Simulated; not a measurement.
# YSi2Pd2: what symmetry allows forces and stress to be

```xyz
5
Lattice="-2.1167 2.1167 5.3456 2.1167 -2.1167 5.3456 2.1167 2.1167 -5.3456" Properties=species:S:1:pos:R:3 pbc="T T T"
Y     0.0000    0.0000    0.0000
Si    0.0000    0.0000    3.9061
Si    0.0000    0.0000    6.7850
Pd    0.0000    2.1167    2.6728
Pd    2.1167    0.0000    2.6728
```

Level of theory: DFT PBEsol, scalar-relativistic, plane waves, PAW.

Cutoff 420 eV; k points 12×12×12 on the computed 5-atom cell (Γ-centred); Gaussian smearing, width 0.10 eV; no spin polarisation.

This distorted cell has space group I4/mmm, with 16 operations.

**Question.** Without a calculation: in which directions can each atom feel a force?

**Answer.** A force must be left unchanged by every operation that keeps its atom in place, so it lies in the space that those operations leave fixed. Atoms that the group maps onto each other feel forces of one size.
```csv
atom,site symmetry,operations at the site,equivalent to atom,allowed force (Cartesian)
Y1,4/mmm,16,1,none
Si2,4mm,8,2,"along (0.00, 0.00, 1.00)"
Si3,4mm,8,2,"along (0.00, 0.00, 1.00)"
Pd4,-4m2,8,4,none
Pd5,-4m2,8,4,none
```

That leaves 1 independent force component of 15. A relaxation in this cell that keeps the symmetry moves the atoms in these directions alone.

**Question.** And the stress tensor?

**Answer.** It must be invariant under the point group, which leaves 2 independent components: yz, xz, xy vanish; xx = yy.

**Question.** Do the computed values obey this?

**Answer.** Yes. Forces (eV/Å):
```
Y1   0.000  0.000  0.000
Si2  0.000  0.000  0.949
Si3  0.000  0.000 -0.949
Pd4  0.000  0.000  0.000
Pd5  0.000  0.000  0.000
```

Stress (GPa, compression positive, xx yy zz yz xz xy): -9.10 -9.10 -15.40 0.00 0.00 0.00. The program imposes the same operations on density, forces and stress, so this confirms the analysis and is no independent test of the calculation.

Time and hardware: the PBEsol single point behind this (5 atoms in its input) needed 22 s on one thread (processor not recorded). The program was a development build.
